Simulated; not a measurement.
Geometry optimisation: input, command and trajectory.

```yaml
crystal:
  lattice:
    - [3.225, 0.0, 0.0]
    - [0.0, 3.225, 0.0]
    - [0.0, 0.0, 3.225]
  atoms:
    - { symbol: Hf, position: [0.0, 0.0, 0.0] }
    - { symbol: Ru, position: [0.5, 0.5, 0.5] }
basis:
  ecutwfc: 420
kpoints:
  mp_grid: { grid: [14, 14, 14] }
hamiltonian:
  xc: pbesol
scf:
  occupations: { method: gaussian, width: 0.1 }
output:
  forces: true
  stress: true
  eigenvalues: true
relax:
  adjacent_minimum: "off"
  f_tol: 0.005
  max_steps: 80
  cell: { stress_tol: 0.05 }
```

```bash
dft run input.yaml --threads 1 --pin off --max-ram 2560MiB --backend cpu --events-out ev --progress --plain --runs-dir out
```

Theory: DFT PBEsol, scalar-relativistic, plane waves, PAW.

Of 5 frames 4 are shown, positions in Å and forces in eV/Å; the SCF threshold varies from step to step. Steps run on the plane waves of an earlier cell, with a Pulay correction in the pressure. The basis is chosen afresh for the last frame, the zero of the energies, and at times for earlier ones too; energy and pressure step there, also at an unchanged geometry. The mark taken_back stands on steps that the optimiser undid.

```xyz
2
Lattice="3.2250 0.0000 0.0000 0.0000 3.2250 0.0000 0.0000 0.0000 3.2250" Properties=species:S:1:pos:R:3:forces:R:3 pbc="T T T" step=1 free_energy_over_end_meV_per_atom=2.47 pressure_GPa=-3.10
Hf    0.0000    0.0000    0.0000    0.0000    0.0000    0.0000
Ru    1.6125    1.6125    1.6125    0.0000    0.0000    0.0000
2
Lattice="3.1718 0.0000 0.0000 0.0000 3.1718 0.0000 0.0000 0.0000 3.1718" Properties=species:S:1:pos:R:3:forces:R:3 pbc="T T T" step=2 free_energy_over_end_meV_per_atom=13.15 pressure_GPa=7.89 taken_back
Hf    0.0000    0.0000    0.0000    0.0000    0.0000    0.0000
Ru    1.5859    1.5859    1.5859    0.0000    0.0000    0.0000
2
Lattice="3.2096 0.0000 0.0000 0.0000 3.2096 0.0000 0.0000 0.0000 3.2096" Properties=species:S:1:pos:R:3:forces:R:3 pbc="T T T" step=3 free_energy_over_end_meV_per_atom=-0.09 pressure_GPa=-0.17
Hf    0.0000    0.0000    0.0000    0.0000    0.0000    0.0000
Ru    1.6048    1.6048    1.6048    0.0000    0.0000    0.0000
2
Lattice="3.2088 0.0000 0.0000 0.0000 3.2088 0.0000 0.0000 0.0000 3.2088" Properties=species:S:1:pos:R:3:forces:R:3 pbc="T T T" step=5 free_energy_over_end_meV_per_atom=0.00 pressure_GPa=0.00
Hf    0.0000    0.0000    0.0000    0.0000    0.0000    0.0000
Ru    1.6044    1.6044    1.6044    0.0000    0.0000    0.0000
```

The run took 24 s on 1 thread of Intel(R) Xeon(R) Platinum 8375C CPU @ 2.90GHz (Ice Lake), on a shared host, peak memory 0.46 GiB.

Spin–orbit coupling is left out, which can shift energies with elements as heavy as these.